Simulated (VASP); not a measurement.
Here is a VASP 6.6.1 calculation.

INCAR

```
  PREC = Accurate
  ENCUT = 500
  EDIFF = 1E-7
  ISMEAR = 0
  SIGMA = 0.02
  LREAL = False
  LASPH = True
  NELM = 80
  ALGO = Fast
  ISIF = 2
  LWAVE = False
  LCHARG = False
  GGA = PE
```

The input KPOINTS:

```
Automatic mesh
0
Gamma
  3 4 4
```

The input POSCAR:

```
MgF2
1.0
    3.2448550000      0.0000000000      0.0000000000
    0.0000000000      1.4153585000      3.4956320000
    0.0000000000     -1.4153585000      3.4956320000
Mg F
1 2
Direct
    0.5000000000      0.9871180000      0.9871180000
    0.5000000000      0.7001215000      0.7001215000
    0.0000000000      0.4377610000      0.4377610000
```

Potentials or basis: VASP PAW PBE potentials, release 64 (Mg_GW, F_GW).

Command:

```sh
$ cat potpaw_PBE.64/Mg_GW/POTCAR potpaw_PBE.64/F_GW/POTCAR > POTCAR
$ mpirun -np 1 vasp_std > vasp.out
```

Task: Estimate the largest force.

Result: 0.035 eV/Å.

Task: What does it give for the band gap on the k mesh?

Result: 5.77 eV, indirect (least direct gap 6.12 eV).

Forces in eV/Å, atoms in the order of the input:
```
Mg   0.000  0.000  0.025
F    0.000  0.000  0.010
F    0.000  0.000 -0.035
```

Caveat: the k mesh is coarse (spacing up to 0.65 Å⁻¹), so the values aren't converged; an odd mesh through Γ misses points on the zone boundary, where band edges often lie. A hybrid or GW would open this gap; PBE tends to underestimate it.

Timing: the PBE single point behind this (3 atoms in its input) needed 4.7 s of wall time on one MPI rank of AMD EPYC 9R45 (Zen 5). The host was shared with other jobs, which can slow a run.
